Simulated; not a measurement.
The system is TiSe2.

```
CELL_PARAMETERS angstrom
3.53600 0.00000 0.00000
-1.76800 3.06227 0.00000
0.00000 0.00000 6.00400
ATOMIC_POSITIONS crystal
Se 0.66667 0.33333 0.74480
Se 0.33333 0.66667 0.25520
Ti 0.00000 0.00000 0.00000
```

Base run:

* Program: an electronic-structure code
* Functional: PBEsol
* Potentials or basis: all-electron LAPW, scalar-relativistic
* Cutoff: 248 eV (chosen from the basis error)
* Basis error allowed: 0.002 eV/atom
* k mesh: 9 × 9 × 5
* Occupations: fermi-dirac, width 0.05 eV
* Spin: no spin polarisation
* Hubbard terms: Ti d U = 4 eV

Its results: band gap on the k mesh none (metal or under the smearing width); pressure 1.8 GPa; largest force 0.026 eV/Å.

Question: The run is repeated on the same cell with these changes: hubbard terms from Ti d U = 4 eV to none. What comes out?

Answer: Band gap on the k mesh none (metal or under the smearing width); pressure -2.3 GPa; largest force 0.096 eV/Å.

Caveats: this functional lacks dispersion, which binds the layers, so the pressure and a relaxed spacing across them are unreliable; U is the effective U less J, on atomic orbitals that reach past the spheres (some runs); U without spin polarisation on a metal has little footing (some runs).

Of two timed runs behind this (inputs of 3 atoms), the shorter needed 26 s of wall time and the longer 38 s, on 2 threads of Intel Xeon at 2.5 GHz (Skylake/Cascade Lake). Launch command: `dft run input.yaml --threads 2 --pin off --max-ram 8192MiB --backend cpu --events-out ev --progress --plain --runs-dir out`. The hosts were shared with other jobs. The program was a development build.
